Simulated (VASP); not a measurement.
Crystal: MoPt.

```xyz
2
Lattice="2.8215 0.0000 0.0000 -1.4107 2.4435 0.0000 0.0000 0.0000 4.5271" Properties=species:S:1:pos:R:3 pbc="T T T"
Pt    0.0000    1.6290    2.2635
Mo    1.4107    0.8145    0.0000
```

The cell comes from a database or a generator and needn't be the stable form of this composition.

```yaml
Program: VASP 6.6.1
Task: single point
Functional: PBEsol
Potentials_or_basis: VASP PAW PBE potentials, release 64 (Pt, Mo_sv)
Cutoff: 520 eV
k_mesh: 11 × 11 × 6
Occupations: fermi-dirac, width 0.05 eV
Spin: no spin polarisation
```

On this cell: pressure -10.9 GPa; largest force under 0.003 eV/Å; band gap on the k mesh none (metal or under the smearing width).

The same run follows on a disturbed copy (atoms moved at random, drawn with an rms of 0.05 Å):

```
Pt Mo
1.0
     2.82147    0.00000    0.00000
    -1.41074    2.44347    0.00000
     0.00000    0.00000    4.52709
Pt Mo
1 1
Direct
  0.34047 0.67030 0.50350
  0.67742 0.33100 0.01314
```

Question: What changes?

Answer: The energy (extrapolated to zero smearing) moves by +5.0 meV/atom; pressure -10.6 GPa; largest force 0.413 eV/Å; band gap on the k mesh none (metal or under the smearing width).

Forces on the atoms (eV/Å):
```
Pt   0.091 -0.071  0.397
Mo  -0.091  0.071 -0.397
```

Stress tensor (GPa, compression positive):
```
-11.17   0.23   0.10
  0.23 -10.80  -0.08
  0.10  -0.08  -9.86
```

Caveats: the PAW data sets were made with another functional, which shifts forces and pressure a little.

Of two timed runs behind this (PBEsol single point; inputs of 2 atoms), the shorter took 26 s of wall time and the longer 2.1 min, on one MPI rank of Intel Xeon Platinum 8259CL (Skylake/Cascade Lake). Launch command: `mpirun -np 1 vasp_std > vasp.out`. The hosts were shared with other jobs.
